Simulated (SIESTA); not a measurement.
**HoBi under changes of volume**

One of the cells (30.196 Å³/atom); the others are scaled copies at fixed shape and fractional positions:

```
CELL_PARAMETERS angstrom
0.00000 3.11400 3.11400
3.11400 0.00000 3.11400
3.11400 3.11400 0.00000
ATOMIC_POSITIONS crystal
Bi 0.50000 0.50000 0.50000
Ho 0.00000 0.00000 0.00000
```

* Program: SIESTA 5.4.2
* Functional: PBEsol
* Potentials or basis: PseudoDojo 0.4 standard with PseudoDojo 3+ lanthanides (4f in the core) (PBE and PBEsol files)
* Basis: DZP (energy shift 0.003 Ry; two zetas on semicore shells)
* Grid cutoff: 800 Ry
* Energy shift: 0.003 Ry
* k mesh: 7 × 7 × 7
* Occupations: fermi-dirac, width 0.05 eV
* Spin: collinear spin, ferromagnetic start
* Starting moments: [0.0, 4.0] μB

```tsv
volume (Å³/atom)	energy over the lowest point (meV/atom)	pressure (GPa)
28.385	13.63	3.3
28.989	?	?
29.593	0.00	0.4
30.196	0.80	-0.8
30.800	5.99	-1.9
31.404	15.11	-2.9
32.008	27.78	-3.8
```

What does the run at 28.989 Å³/atom give?

Energy over the lowest point 4.10 meV/atom; pressure 1.8 GPa.

Worked out: A Birch-Murnaghan fit of order 3 (a polynomial in V^(-2/3)) to the other rows has its minimum at 29.79 Å³/atom with B0 = V·E''(V) = 62 GPa and B' = 4.3. It gives 4.09 meV/atom at 28.989 Å³/atom, against the run's 4.10, and -dE/dV = 1.8 GPa, against 1.8.

Energies are extrapolated to zero smearing.

Caveats: the magnetic or orbital state may not be the lowest; the potentials were made for another functional, which shifts forces and pressure; short orbitals over semicore shells can move pressures by several GPa; the basis of atomic orbitals isn't converged, which shifts pressures, moduli and gaps.

Time and hardware: 7 timed runs behind this (PBEsol single point; inputs of 2 atoms) took 83 s to 1.7 min of wall time each (median 89 s), on one thread of AMD EPYC 9R45 (Zen 5). Launch command of the longest: `siesta < HoBi.fdf > HoBi.out 2>&1`. The hosts were shared, so the times are rough.
